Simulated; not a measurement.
# Ta3N5: the cell at several levels of theory

Aim: relax Ta3N5 in the database structure with PBE and r2SCAN and see how far the functionals disagree on the cell.

Code: an electronic-structure code. PAW datasets, plane waves, zero pressure. Calculated at 0 K for a non-magnetic cell.

## Step 1: The structure to begin with

The symmetry is Cmcm (No. 63, orthorhombic); conventional cell a = 3.881 Å, b = 10.277 Å, c = 10.309 Å, 12.85 Å³ an atom. Ta has 6 N at 2.05–2.14 Å; Ta has 6 N at 1.95–2.27 Å; N has 3 Ta at 1.95–2.05 Å; N has 4 Ta at 2.04–2.27 Å; N has 4 Ta at 2.06–2.23 Å.

Coordinates:

```
CELL_PARAMETERS angstrom
1.94057 -5.13852 0.00000
1.94057 5.13852 0.00000
0.00000 0.00000 10.30945
ATOMIC_POSITIONS crystal
Ta 0.19701 0.80299 0.75000
Ta 0.86673 0.13327 0.93994
Ta 0.13327 0.86673 0.06006
Ta 0.13327 0.86673 0.43994
Ta 0.80299 0.19701 0.25000
Ta 0.86673 0.13327 0.56006
N 0.04711 0.95289 0.88116
N 0.69191 0.30809 0.07409
N 0.30809 0.69191 0.92591
N 0.69191 0.30809 0.42591
N 0.23678 0.76322 0.25000
N 0.30809 0.69191 0.57409
N 0.04711 0.95289 0.61884
N 0.95289 0.04711 0.38116
N 0.76322 0.23678 0.75000
N 0.95289 0.04711 0.11884
```

## Step 2: PBE: cell and atoms

Contents of input.yaml:

```yaml
crystal:
  lattice:
    - [1.940572465, -5.1385182, 0.0]
    - [1.940572465, 5.1385182, 0.0]
    - [0.0, 0.0, 10.30944779]
  atoms:
    - { symbol: Ta, position: [0.19701168, 0.80298832, 0.75] }
    - { symbol: Ta, position: [0.8667314, 0.1332686, 0.93993506] }
    - { symbol: Ta, position: [0.1332686, 0.8667314, 0.06006494] }
    - { symbol: Ta, position: [0.1332686, 0.8667314, 0.43993506] }
    - { symbol: Ta, position: [0.80298832, 0.19701168, 0.25] }
    - { symbol: Ta, position: [0.8667314, 0.1332686, 0.56006494] }
    - { symbol: "N", position: [0.04711473, 0.95288527, 0.88115503] }
    - { symbol: "N", position: [0.69190517, 0.30809483, 0.07408571] }
    - { symbol: "N", position: [0.30809483, 0.69190517, 0.92591429] }
    - { symbol: "N", position: [0.69190517, 0.30809483, 0.42591429] }
    - { symbol: "N", position: [0.23678193, 0.76321807, 0.25] }
    - { symbol: "N", position: [0.30809483, 0.69190517, 0.57408571] }
    - { symbol: "N", position: [0.04711473, 0.95288527, 0.61884497] }
    - { symbol: "N", position: [0.95288527, 0.04711473, 0.38115503] }
    - { symbol: "N", position: [0.76321807, 0.23678193, 0.75] }
    - { symbol: "N", position: [0.95288527, 0.04711473, 0.11884497] }
kpoints:
  mp_grid: { grid: [6, 6, 2] }
hamiltonian:
  xc: pbe
scf:
  occupations: { method: fermi_dirac, width: 0.02 }
relax:
  f_tol: 0.005
  cell: {}
```

The program printed, cut to the lines that bear on the results:

```text
[...]
Pseudopotentials: kind: paw
Pseudopotential: Ta, paw, valence charge 13, recommended cutoff 420 eV (normal), Ta.paw
Pseudopotential: N, paw, valence charge 5, recommended cutoff 420 eV (normal), N.paw
Functional definition: PBE
[...]
Crystal: 16 atoms, lattice volume = 205.605 Å³
Basis set: ecut = 420 eV, 4009 PW (Γ), exchange–correlation on 80×80×144 points (8 copies of the dense FFT grid, shifted against one another)
Bands: 80, of which v1, the nominal top of the filled ones, is band 64 counted from 1 (63 counted from 0)
Symmetry: 8 space group operations
Space group: Cmcm (ITA 63), of the structure as read, at distance tolerance 5.9e-5 Å
k-points: 26 of 72
[...]
SCF iter   1: F=—  HF=-63450.237788 eV  |F-HF|=—  |Δ(HF+E_count)|=         —  Δρ=7.07e-3  dr2=8.43e-2  ethr=1.77e-3  ⟨swp⟩=7.0  Hψ=7862  notcnv=0  defer=45
[...]
relax step   1: F+E_penalty+E_count = -63450.22374090 eV  Δ(F+E_penalty+E_count) = +0.000e0 eV  max|allowed force component| = 1.271e-1 eV/Å  Δτ_max = 0.0000 Å  P = +2.952 GPa  Ω = 205.605 Å³  (8 SCF iters, dr2 threshold 1.00e-7 eV, accepted)
[...]
relax step   3: F+E_penalty+E_count = -63450.23999086 eV  Δ(F+E_penalty+E_count) = -3.037e-3 eV  max|allowed force component| = 1.795e-2 eV/Å  Δτ_max = 0.0027 Å  P = -0.023 GPa  Ω = 207.831 Å³  energy of the carried Pulay correction = -6.569e-3 eV  (5 SCF iters, dr2 threshold 1.60e-6 eV, accepted)
[...]
  cell:  # Å, volume = 207.8680 Å³
    - [1.9507043301795841, -5.15238083437893, 0.0]
    - [1.9507043301795841, 5.15238083437893, 0.0]
    - [0.0, 0.0, 10.340899508240092]
  atoms:
    - { symbol: Ta, position: [0.1977126370316291, 0.8022873629683711, 0.75] }
    - { symbol: Ta, position: [0.8666155797277241, 0.13338442027227615, 0.9404913293820069] }
    - { symbol: Ta, position: [0.13338442027227615, 0.8666155797277241, 0.05950867061799335] }
    - { symbol: Ta, position: [0.13338442027227615, 0.8666155797277241, 0.4404913293820067] }
    - { symbol: Ta, position: [0.8022873629683711, 0.1977126370316291, 0.25] }
    - { symbol: Ta, position: [0.8666155797277241, 0.13338442027227615, 0.5595086706179934] }
    - { symbol: N, position: [0.04692866661918138, 0.9530713333808188, 0.8807601434513058] }
    - { symbol: N, position: [0.6914295526866288, 0.30857044731337124, 0.0739308039487605] }
    - { symbol: N, position: [0.30857044731337124, 0.6914295526866288, 0.9260691960512395] }
    - { symbol: N, position: [0.6914295526866288, 0.30857044731337124, 0.42606919605123944] }
    - { symbol: N, position: [0.23673752990309954, 0.7632624700969006, 0.25] }
    - { symbol: N, position: [0.30857044731337124, 0.6914295526866288, 0.5739308039487605] }
    - { symbol: N, position: [0.04692866661918138, 0.9530713333808188, 0.6192398565486942] }
    - { symbol: N, position: [0.9530713333808188, 0.04692866661918138, 0.3807601434513059] }
    - { symbol: N, position: [0.7632624700969006, 0.23673752990309954, 0.75] }
    - { symbol: N, position: [0.9530713333808188, 0.04692866661918138, 0.11923985654869411] }
```

It took 13 s on 1 × NVIDIA H100 80GB HBM3 with 2 threads of AMD EPYC 7R13 (Zen 3), shared host; peak host memory 1.2 GiB.

Step by step:

| step | energy change (meV/atom) | largest force (eV/Å) | pressure (GPa) | volume (Å³/atom) |
| --- | --- | --- | --- | --- |
| 1 | 0.0 | 0.1271 | 2.95 | 12.850 |
| 2 | -0.8 | 0.0370 | -0.68 | 13.023 |
| 3 | -1.0 | 0.0179 | -0.02 | 12.989 |
| 4* | -1.0 | 0.0355 | 0.00 | 12.990 |
| 5 | -1.0 | 0.0071 | 0.01 | 12.988 |
| 6 | -1.0 | 0.0017 | 0.00 | 12.989 |
| 7 | -1.5 | 0.0016 | 0.05 | 12.989 |
| 8 | -1.5 | 0.0019 | 0.00 | 12.992 |
| 9 | -1.5 | 0.0018 | 0.00 | 12.992 |

A star marks a trial step that the optimiser took back.

Step 7 solves the same cell on a plane-wave basis chosen anew, so the energy can jump there without a move.

The table lists every geometry solved, with passes on a fresh basis, whose energies don't compare exactly with the rows above.

|  | before | after | change |
| --- | --- | --- | --- |
| a (Å) | 3.881 | 3.901 | +0.52 % |
| b (Å) | 10.277 | 10.305 | +0.27 % |
| c (Å) | 10.309 | 10.341 | +0.31 % |
| volume (Å³/atom) | 12.850 | 12.992 | +1.10 % |
| shortest distance (Å) | 1.950 | 1.958 | +0.40 % |
| space group | Cmcm | Cmcm | same |

## Step 3: Relaxing with r2SCAN

The cell of step 2 is the starting point.

Contents of input.yaml:

```yaml
crystal:
  lattice:
    - [1.9507043302, -5.1523808344, 0.0]
    - [1.9507043302, 5.1523808344, 0.0]
    - [0.0, 0.0, 10.3408995082]
  atoms:
    - { symbol: Ta, position: [0.197712637, 0.802287363, 0.75] }
    - { symbol: Ta, position: [0.8666155797, 0.1333844203, 0.9404913294] }
    - { symbol: Ta, position: [0.1333844203, 0.8666155797, 0.0595086706] }
    - { symbol: Ta, position: [0.1333844203, 0.8666155797, 0.4404913294] }
    - { symbol: Ta, position: [0.802287363, 0.197712637, 0.25] }
    - { symbol: Ta, position: [0.8666155797, 0.1333844203, 0.5595086706] }
    - { symbol: "N", position: [0.0469286666, 0.9530713334, 0.8807601435] }
    - { symbol: "N", position: [0.6914295527, 0.3085704473, 0.0739308039] }
    - { symbol: "N", position: [0.3085704473, 0.6914295527, 0.9260691961] }
    - { symbol: "N", position: [0.6914295527, 0.3085704473, 0.4260691961] }
    - { symbol: "N", position: [0.2367375299, 0.7632624701, 0.25] }
    - { symbol: "N", position: [0.3085704473, 0.6914295527, 0.5739308039] }
    - { symbol: "N", position: [0.0469286666, 0.9530713334, 0.6192398565] }
    - { symbol: "N", position: [0.9530713334, 0.0469286666, 0.3807601435] }
    - { symbol: "N", position: [0.7632624701, 0.2367375299, 0.75] }
    - { symbol: "N", position: [0.9530713334, 0.0469286666, 0.1192398565] }
kpoints:
  mp_grid: { grid: [6, 6, 2] }
hamiltonian:
  xc: r2scan
scf:
  occupations: { method: fermi_dirac, width: 0.02 }
relax:
  f_tol: 0.005
  cell: {}
```

The program printed:

```text
Engine: dft, x86_64-unknown-linux-gnu
Pseudopotentials: kind: paw
Pseudopotential: Ta, paw, valence charge 13, recommended cutoff 500 eV (meta_gga), Ta.paw
Pseudopotential: N, paw, valence charge 5, recommended cutoff 500 eV (meta_gga), N.paw
Functional definition: r2SCAN
  parameter k0 = 0.174
  parameter k1 = 0.065
  parameter a1 = 4.9479
  exchange = r2scan_x(k0 = k0, k1 = k1, a1 = a1)
  correlation = r2scan_c
Crystal: 16 atoms, lattice volume = 207.868 Å³
Basis set: ecut = 500 eV, 5293 PW (Γ), exchange–correlation on 180×180×320 points (64 copies of the dense FFT grid, shifted against one another)
Bands: 80, of which v1, the nominal top of the filled ones, is band 64 counted from 1 (63 counted from 0)
Symmetry: 8 space group operations
Space group: Cmcm (ITA 63), of the structure as read, at distance tolerance 5.9e-5 Å
k-points: 26 of 72
Non-local potential: Ta, projectors of the file, l = 0: 3, l = 1: 2, l = 2: 2, l = 3: 1
Non-local potential: N, projectors of the file, l = 0: 2, l = 1: 2, l = 2: 1
PAW form: soft (Blöchl's): semilocal exchange-correlation on the pseudo side does not see the compensation charge
PAW frozen core: Ta, regenerated for the run's functional (the file was generated under x = pbe(κ = 0.804, μ = 0.2195149727645171), c = pbe(β = 0.06672455060314922))
PAW frozen core: N, regenerated for the run's functional (the file was generated under x = pbe(κ = 0.804, μ = 0.2195149727645171), c = pbe(β = 0.06672455060314922))
PAW one-centre angular grid: Ta, 590 points (default); XC on 160 Gauss nodes
PAW one-centre angular grid: N, 302 points (default); XC on 160 Gauss nodes
Initial density: superposition of atomic densities (neutral atoms: chi_scale 0, normalization atom), corrected by the library's trained network
Initial wavefunctions: pseudopotential atomic-orbital guess
Functional: x = r2scan, c = r2scan; τ floored in thin density (d = 2e-4 eV/Å³)
SCF iter   1: F=—  HF=-63534.144177 eV  |F-HF|=—  |Δ(HF+E_count)|=         —  Δρ=1.25e-2  dr2=3.49e-1  dr2_τ=1.39e0  ethr=1.77e-3  ⟨swp⟩=7.3  Hψ=8171  notcnv=0  defer=45
preconditioner: auto → Resta (q_TF=auto, 2.516 Å⁻¹)  ε∞=6.4  [insulator: Δε(μ)=1.745 eV  Ē_g=9.938 eV  σ=0.020 eV  W_gap=1.00  n_scr=68 (ndim 8)  ℏωp=23.0 eV  f_vac=0.064  D(μ)=0.00/eV (n_scr^D=0)  ε∞_Penn≈6.4]
SCF iter   2: F=—  HF=-63534.352977 eV  |F-HF|=—  |Δ(HF+E_count)|=   2.09e-1  Δρ=6.66e-3  dr2=4.67e-2  dr2_τ=1.29e-2  ethr=2.73e-4  ⟨swp⟩=2.4  Hψ=3602  notcnv=0  defer=260
SCF iter   3: F=—  HF=-63534.357470 eV  |F-HF|=—  |Δ(HF+E_count)|=   4.49e-3  Δρ=2.47e-3  dr2=8.05e-3  dr2_τ=9.75e-4  ethr=3.65e-5  ⟨swp⟩=3.0  Hψ=3172  notcnv=0  defer=104
automatic band count: iteration 3 solves 74 bands in place of 80: the levels show a gap, and the empty bands left out lie too high to hold charge; the band table lists the bands solved (type scf.n_extra_bands for more)
SCF iter   4: F=—  HF=-63534.358738 eV  |F-HF|=—  |Δ(HF+E_count)|=   1.27e-3  Δρ=4.87e-4  dr2=4.32e-4  dr2_τ=1.07e-4  ethr=6.29e-6  ⟨swp⟩=2.1  Hψ=2760  notcnv=0  defer=104
SCF iter   5: F=—  HF=-63534.358029 eV  |F-HF|=—  |Δ(HF+E_count)|=   7.10e-4  Δρ=1.75e-4  dr2=8.39e-5  dr2_τ=6.51e-6  ethr=3.38e-7  ⟨swp⟩=2.0  Hψ=2860  notcnv=0  defer=104
SCF iter   6: F=—  HF=-63534.358478 eV  |F-HF|=—  |Δ(HF+E_count)|=   4.49e-4  Δρ=5.69e-5  dr2=1.03e-5  dr2_τ=6.54e-7  ethr=6.56e-8  ⟨swp⟩=2.0  Hψ=2702  notcnv=0  defer=104
SCF iter   7: F=—  HF=-63534.358480 eV  |F-HF|=—  |Δ(HF+E_count)|=   2.15e-6  Δρ=1.67e-5  dr2=9.21e-7  dr2_τ=9.98e-8  ethr=8.02e-9  ⟨swp⟩=2.0  Hψ=2859  notcnv=0  defer=104
SCF iter   8: F=-63534.358481 eV  HF=-63534.358481 eV  |F-HF|=1.46e-9  |Δ(HF+E_count)|=   2.26e-7  Δρ=4.86e-6  dr2=7.89e-8  dr2_τ=8.28e-9  ethr=7.81e-11  ⟨swp⟩=3.2  Hψ=8073  notcnv=0
SCF 1 converged in 8 iterations: F = -63534.358481 eV  dr2 = 7.89e-8
relax step   1: F+E_penalty+E_count = -63534.35848061 eV  Δ(F+E_penalty+E_count) = +0.000e0 eV  max|allowed force component| = 1.983e-1 eV/Å  Δτ_max = 0.0000 Å  P = -4.388 GPa  Ω = 207.868 Å³  (8 SCF iters, dr2 threshold 1.00e-7 eV, accepted)
[... from here on, the SCF cycles and remarks between the steps are left out ...]
relax step   2: F+E_penalty+E_count = -63534.40535479 eV  Δ(F+E_penalty+E_count) = -4.687e-2 eV  max|allowed force component| = 6.008e-2 eV/Å  Δτ_max = 0.0078 Å  P = +1.316 GPa  Ω = 203.596 Å³  energy of the carried Pulay correction = +1.622e-3 eV  (7 SCF iters, dr2 threshold 1.60e-6 eV, accepted)
relax step   3: F+E_penalty+E_count = -63534.40967148 eV  Δ(F+E_penalty+E_count) = -4.317e-3 eV  max|allowed force component| = 1.816e-2 eV/Å  Δτ_max = 0.0029 Å  P = -0.028 GPa  Ω = 204.590 Å³  energy of the carried Pulay correction = +1.241e-3 eV  (6 SCF iters, dr2 threshold 1.60e-6 eV, accepted)
relax step   4: F+E_penalty+E_count = -63534.40965575 eV  Δ(F+E_penalty+E_count) = +1.573e-5 eV  max|allowed force component| = 2.292e-2 eV/Å  Δτ_max = 0.0027 Å  P = +0.010 GPa  Ω = 204.549 Å³  energy of the carried Pulay correction = +1.257e-3 eV  (6 SCF iters, dr2 threshold 1.17e-7 eV, rejected (line search))
relax step   5: F+E_penalty+E_count = -63534.40991196 eV  Δ(F+E_penalty+E_count) = -2.405e-4 eV  max|allowed force component| = 7.243e-3 eV/Å  Δτ_max = 0.0009 Å  P = -0.004 GPa  Ω = 204.566 Å³  energy of the carried Pulay correction = +1.251e-3 eV  (8 SCF iters, accepted)
relax step   6: F+E_penalty+E_count = -63534.40992978 eV  Δ(F+E_penalty+E_count) = -1.782e-5 eV  max|allowed force component| = 1.539e-3 eV/Å  Δτ_max = 0.0009 Å  P = -0.000 GPa  Ω = 204.563 Å³  energy of the carried Pulay correction = +1.252e-3 eV  (6 SCF iters, dr2 threshold 3.28e-9 eV, accepted)
relax step   7: F+E_penalty+E_count = -63534.40868714 eV  Δ(F+E_penalty+E_count) = +1.243e-3 eV  max|allowed force component| = 1.550e-3 eV/Å  Δτ_max = 0.0000 Å  P = +0.001 GPa  Ω = 204.563 Å³  stress off target by 2.12e-3 GPa  SCF on the basis re-selected at this cell (its energy is not comparable with the rows above)  (5 SCF iters)
basis re-selected at this cell: Δ(F+E_penalty+E_count) = +1.243e-3 eV, ΔP = +0.001 GPa vs the last step (what re-selecting the basis moved, of the pressure what is left beyond the Pulay correction that the steps carried, after the strain that the cell walked since its last selection, with what the two solves' SCF thresholds leave and, on support functions, any second-order correction that the steps lacked; it is no measure of the basis error at this ecutwfc). The dense FFT grid was sized anew with the basis: this SCF ran on 40×40×80 points, the steps before it on 45×45×80, so part of this shift can come from that change (see relax.cell in the input reference). This SCF's stress stands 2.12e-3 GPa from its target on what of the cell is left free (relax.cell.stress_tol is 5.00e-2 GPa) and its largest allowed force component is 1.55e-3 eV/Å (relax.f_tol is 5.00e-3 eV/Å): within both
SCF converged after 5 iterations
Free energy (F): -63534.408687 eV
Harris-Foulkes:  -63534.408687 eV  (|F-HF|=0.00e0)
Internal energy: -63534.408687 eV  (E = F + TS)
E sigma→0 (E₀):  -63534.408687 eV
Fermi energy:    12.471923 eV
--- Per-component energies (eV) ---
  E_band       = -1115.752663
  E_kinetic    = 3505.222738
  E_local      = -7474.411786  (includes V_loc(G=0)·N_el)
  E_nonlocal   = 538.281694
  E_hartree    = 2647.458811
  E_xc         = -1824.041022
  E_vxc        = -2176.293313  (∫ρ·V_xc dr)
  E_paw        = -51825.850284  (= ΣΔE_a)
  E_vpaw       = -918.035580  (= ΣTr[D̂ρ^β])
  E_aug_tail   = 0.000641  (compensation charges beyond the density's cutoff)
  E_vtau       = 114.565260  (kinetic-family band-sum trace: ∫τ·v_τ [+ j·A + Jᵃ·Aᵃ] dr)
  E_ewald      = -9096.236152
  E_core_change = -4.833327  (= ΣΔE_core)
  E_smearing   = -0.000000  (= −TS)
  E_closure    = 0.000000  (closes the sum)
  Σ components = -63534.408687   (vs F -63534.408687, Δ=0.00e0)
--- Forces (eV/Å), atoms counted from 1 ---
  atom   1  Ta     0.00000000     0.00079403     0.00000000
  atom   2  Ta    -0.00000000     0.00115526     0.00042336
  atom   3  Ta     0.00000000    -0.00115526    -0.00042336
  atom   4  Ta     0.00000000    -0.00115526     0.00042336
  atom   5  Ta     0.00000000    -0.00079403     0.00000000
  atom   6  Ta    -0.00000000     0.00115526    -0.00042336
  atom   7  N     -0.00000000    -0.00101187    -0.00154981
  atom   8  N     -0.00000000     0.00084738    -0.00007327
  atom   9  N     -0.00000000    -0.00084738     0.00007327
  atom  10  N     -0.00000000     0.00084738     0.00007327
  atom  11  N      0.00000000    -0.00020992     0.00000000
  atom  12  N     -0.00000000    -0.00084738    -0.00007327
  atom  13  N     -0.00000000    -0.00101187     0.00154981
  atom  14  N     -0.00000000     0.00101187    -0.00154981
  atom  15  N      0.00000000     0.00020992     0.00000000
  atom  16  N     -0.00000000     0.00101187     0.00154981
  max |Σ_I F_I| component: 5.20e-17 eV/Å
--- Stress (GPa, compression-positive) ---
        0.001654       0.000000       0.000000
        0.000000       0.002124       0.000000
        0.000000       0.000000      -0.001012
  P = ⅓ Tr σ = 0.0009 GPa (0.009 kbar)
--- Band table (eV; the first three rows and the last of 26) ---
  k-point 0: bands = ["-58.3006", "-58.2999", "-58.1094", "-58.1090", "-58.0843", "-58.0841", "-24.3345", "-24.3076", "-24.2802", "-24.1584", "-24.1581", "-24.1574", "-24.1477", "-24.1102", "-23.9897", "-23.9594", "-23.9486", "-23.9443", "-23.9391", "-23.9209", "-23.9116", "-23.8965", "-23.8262", "-23.8058", "-4.6689", "-3.8086", "-3.6211", "-2.9886", "-2.8662", "-2.7737", "-2.3240", "-2.2527", "-2.0391", "-2.0060", "5.8445", "6.1657", "6.4215", "6.6312", "6.7085", "6.9448", "6.9660", "7.0716", "7.1793", "7.2740", "7.3213", "7.3494", "7.7024", "7.7724", "8.2046", "8.3391", "8.6740", "8.6963", "9.0706", "9.3191", "9.8958", "9.9020", "10.2946", "10.4875", "10.6493", "10.7582", "10.8231", "11.1128", "11.3655", "11.6155", "13.5008", "13.7196", "14.1472", "14.4535", "14.8334", "14.9813", "15.1218", "15.4936", "15.8142", "15.8966", "15.9286", "16.0884", "16.5854", "17.4732", "17.5983", "17.9168"]
[... 3 lines left out ...]
--- Relaxed structure (6 steps of the walk, 5 accepted, 1 SCFs on fresh bases) ---
  F+E_penalty+E_count = -63534.40868714 eV   max|allowed force component| = 1.550e-3 eV/Å   (the final SCF, on the basis selected at the relaxed cell)
  cell:  # Å, volume = 204.5631 Å³
    - [1.9361819110682752, -5.130148452944292, 0.0]
    - [1.9361819110682752, 5.130148452944292, 0.0]
    - [0.0, 0.0, 10.297251197814981]
  atoms:
    - { symbol: Ta, position: [0.19674565752652945, 0.8032543424734706, 0.7499999999999999] }
    - { symbol: Ta, position: [0.866664349372742, 0.13333565062725827, 0.940005649713783] }
    - { symbol: Ta, position: [0.13333565062725827, 0.866664349372742, 0.059994350286216955] }
    - { symbol: Ta, position: [0.13333565062725827, 0.866664349372742, 0.440005649713783] }
    - { symbol: Ta, position: [0.8032543424734706, 0.19674565752652945, 0.24999999999999997] }
    - { symbol: Ta, position: [0.866664349372742, 0.13333565062725827, 0.5599943502862169] }
    - { symbol: N, position: [0.04698494965984046, 0.9530150503401595, 0.8812647839595056] }
    - { symbol: N, position: [0.6920975665759934, 0.3079024334240065, 0.07407843408420983] }
    - { symbol: N, position: [0.3079024334240065, 0.6920975665759934, 0.9259215659157901] }
    - { symbol: N, position: [0.6920975665759934, 0.3079024334240065, 0.42592156591578995] }
    - { symbol: N, position: [0.23696023229481838, 0.7630397677051817, 0.24999999999999997] }
    - { symbol: N, position: [0.3079024334240065, 0.6920975665759934, 0.5740784340842098] }
    - { symbol: N, position: [0.04698494965984046, 0.9530150503401595, 0.6187352160404941] }
    - { symbol: N, position: [0.9530150503401595, 0.04698494965984046, 0.38126478395950564] }
    - { symbol: N, position: [0.7630397677051817, 0.23696023229481838, 0.7499999999999999] }
    - { symbol: N, position: [0.9530150503401595, 0.04698494965984046, 0.1187352160404942] }
```

It took 20 s on 1 × NVIDIA H100 80GB HBM3 with 2 threads of AMD EPYC 7R13 (Zen 3), shared host; peak host memory 1.3 GiB.

The steps:

| step | energy change (meV/atom) | largest force (eV/Å) | pressure (GPa) | volume (Å³/atom) |
| --- | --- | --- | --- | --- |
| 1 | 0.0 | 0.1983 | -4.39 | 12.992 |
| 2 | -2.9 | 0.0601 | 1.32 | 12.725 |
| 3 | -3.2 | 0.0182 | -0.03 | 12.787 |
| 4* | -3.2 | 0.0229 | 0.01 | 12.784 |
| 5 | -3.2 | 0.0072 | 0.00 | 12.785 |
| 6 | -3.2 | 0.0015 | 0.00 | 12.785 |
| 7 | -3.1 | 0.0015 | 0.00 | 12.785 |

A star marks a trial step that the optimiser took back.

Step 7 solves the same cell on a plane-wave basis chosen anew, so the energy can jump there without a move.

The table lists every geometry solved, with passes on a fresh basis, whose energies don't compare exactly with the rows above.

```
                       before   after   change
                a (Å)   3.901   3.872  -0.74 %
                b (Å)  10.305  10.260  -0.43 %
                c (Å)  10.341  10.297  -0.42 %
     volume (Å³/atom)  12.992  12.785  -1.59 %
shortest distance (Å)   1.958   1.947  -0.59 %
          space group    Cmcm    Cmcm     same
```

## Step 4: Results

```
 level  a (Å)   b (Å)   c (Å)  volume (Å³/atom)  space group  SCF geometries
   PBE  3.901  10.305  10.341            12.992         Cmcm               9
r2SCAN  3.872  10.260  10.297            12.785         Cmcm               7
```

What this shows: From the start to the first minimum the volume moved by +1.1 %. The volume runs from r2SCAN (least) to PBE (most), a spread of 1.6 %, or 0.5 % in length if all axes shared it alike.
